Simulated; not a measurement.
Input and command of a plane-wave DFT calculation:

```yaml
crystal:
  lattice:
    - [3.0985610481, 0.0, 0.0]
    - [0.0, 3.0985610481, 0.0]
    - [0.0, 0.0, 3.0985610481]
  atoms:
    - { symbol: Nb, position: [0.5, 0.5, 0.5] }
    - { symbol: Ru, position: [0.0, 0.0, 0.0] }
basis:
  ecutwfc: 420
kpoints:
  mp_grid: { grid: [6, 6, 6] }
hamiltonian:
  xc: pbesol
scf:
  occupations: { method: gaussian, width: 0.1 }
output:
  forces: true
  stress: true
  eigenvalues: true
```

```bash
dft run input.yaml --threads 1 --pin off --max-ram 2560MiB --backend cpu --events-out ev --progress --plain --runs-dir out
```

Processor: AMD EPYC 9R45 96-Core Processor (Zen 5), 1 thread, on a host shared with other jobs.

**Question.** Estimate time, memory and problem size.

**Answer.** About 0.45 s on 1 thread of AMD EPYC 9R45 96-Core Processor (Zen 5) (shared host), peak memory 0.35 GiB. It solves 19 bands at 20 k points (the mesh reduced by symmetry) with about 587 plane waves, in 6 SCF iterations.
